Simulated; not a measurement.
## CrN: the effect of starting spin order

CrN:

```
Cr N
1.0
     0.00000    2.19986    2.19986
     2.19986    0.00000    2.19986
     2.19986    2.19986    0.00000
Cr N
1 1
Direct
  0.75000 0.75000 0.75000
  0.00000 0.00000 0.00000
```

The cell comes from a database or a generator and needn't be the stable form of this composition.

Alike in all runs:

| Quantity | Value |
| --- | --- |
| Program | unnamed code |
| Task | single point |
| Functional | PBEsol |
| Potentials or basis | built-in PAW |
| Cutoff | 420 eV (not typed: the program's choice for these potentials) |
| k mesh | 10 × 10 × 10 |
| Occupations | fermi-dirac, width 0.05 eV |

Problem. One run gave: energy over the lowest run 134.1 meV/atom; final net moment 0.00 μB; final largest site moment 0.00 μB. Which starting spin order did it use?
A. random
B. fm
C. spin off
D. ferromagnetic start, larger moments

Solution. C.

| starting spin order | spin | starting moments | energy over the lowest run (meV/atom) | final net moment (μB) | final largest site moment (μB) |
| --- | --- | --- | --- | --- | --- |
| spin off | no spin polarisation | - | 134.1 | 0.00 | 0.00 |
| fm | collinear spin, ferromagnetic start | [3.0, 0.0] μB | 0.0 | 1.87 | 1.57 |
| random | collinear spin, random start | [-1.38, 0.0] μB | 0.0 | -1.87 | 1.57 |
| ferromagnetic start, larger moments | collinear spin, ferromagnetic start | [4.5, 0.0] μB | 0.0 | 1.87 | 1.57 |

Caveats: a cell with one magnetic atom can't hold antiferromagnetic order, which such compounds often take (some runs).

Cost: 4 timed runs behind this (PBEsol single point; inputs of 2 atoms) took 0.85 to 2.7 s of wall time each, on 2 threads of AMD EPYC 7R43 (Zen 3). Launch command: `dft run input.yaml --threads 2 --pin off --max-ram 5632MiB --backend cpu --events-out ev --progress --plain --runs-dir out`. The hosts were shared with other jobs. The program was a development build.
